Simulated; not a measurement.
# B2O3: the cell at several levels of theory

One table from this session's results is given with a row withheld; the runs are named, their logs left out.

Program: an electronic-structure code. PAW datasets, plane waves, zero pressure. No spin polarisation and no zero-point or thermal motion.

### Starting point

The symmetry is Cmc2_1 (No. 36, orthorhombic); a = 7.817 Å, b = 4.618 Å, c = 4.133 Å in the conventional setting, 7.46 Å³ an atom. Around B lie 4 O at 1.38–1.51 Å; around O lie 2 B at 1.38 Å; around O lie 3 B at 1.50–1.51 Å.

Structure file:

Space group Cmc2_1 (No. 36). a = 7.817 Å, b = 4.618 Å, c = 4.133 Å, α = 90.00°, β = 90.00°, γ = 90.00°
```csv
atom,site,symmetry,x,y,z
B,8b,1,0.1650,0.1594,0.5678
O,4a,m..,0.5000,0.7451,0.5002
O,8b,1,0.7908,0.8697,0.4184
```

Set-up of the first run:

input.yaml

```yaml
crystal:
  lattice:
    - [3.9086529575, -2.3092248122, 0.0]
    - [3.9086529575, 2.3092248122, 0.0]
    - [0.0, 0.0, 4.1334285]
  atoms:
    - { symbol: B, position: [0.32444873, 0.00555993, 0.43220547] }
    - { symbol: B, position: [0.67555127, 0.99444007, 0.93220547] }
    - { symbol: B, position: [0.00555993, 0.32444873, 0.93220547] }
    - { symbol: B, position: [0.99444007, 0.67555127, 0.43220547] }
    - { symbol: O, position: [0.24511893, 0.75488107, 0.49981437] }
    - { symbol: O, position: [0.75488107, 0.24511893, 0.99981437] }
    - { symbol: O, position: [0.66052302, 0.92112219, 0.58158635] }
    - { symbol: O, position: [0.33947698, 0.07887781, 0.08158635] }
    - { symbol: O, position: [0.92112219, 0.66052302, 0.08158635] }
    - { symbol: O, position: [0.07887781, 0.33947698, 0.58158635] }
kpoints:
  mp_grid: { grid: [6, 6, 6] }
hamiltonian:
  xc: pbe
scf:
  occupations: { method: fermi_dirac, width: 0.02 }
relax:
  f_tol: 0.005
  cell: {}
output:
  write_density: true
  write_potential: true
  elf: true
  volumetric_format: npy
```

Started as:

```
$ dft run input.yaml --threads 4 --pin off --max-ram 7372MiB --backend cpu --events-out ev --progress --plain --runs-dir out
```

Among the steps run: Relaxation with PBE; Relaxation with r2SCAN; PBEsol: cell and atoms; LDA: cell and atoms.

One of the session's tables, all rows but one given; the rest of the session is left out.

| level | a (Å) | b (Å) | c (Å) | volume (Å³/atom) |
| --- | --- | --- | --- | --- |
| PBE | 7.870 | 4.669 | 4.169 | 7.659 |
| r2SCAN | ? | ? | ? | ? |
| PBEsol | 7.826 | 4.625 | 4.135 | 7.483 |
| LDA | 7.768 | 4.577 | 4.097 | 7.284 |

Estimate the missing values for r2SCAN.

As computed: a (Å): 7.808; b (Å): 4.617; c (Å): 4.132; volume (Å³/atom): 7.448. In the column «a (Å)» it lies between LDA (7.768) and PBEsol (7.826).

What this shows: The first relaxation changed the volume by +2.6 % from the start. The volume runs from LDA (least) to PBE (most), a spread of 5.2 %, or 1.7 % in length if all axes shared it alike.

Wall time of the runs with 10 atoms in the input: PBEsol relaxation, 23 s; LDA relaxation, 34 s; PBE relaxation, 36 s; r2SCAN relaxation, 43 s. They ran on 4 threads of Intel Xeon at 2.7 GHz. Each time covers all that its run computed. The hosts were shared with other jobs. The program was a development build.
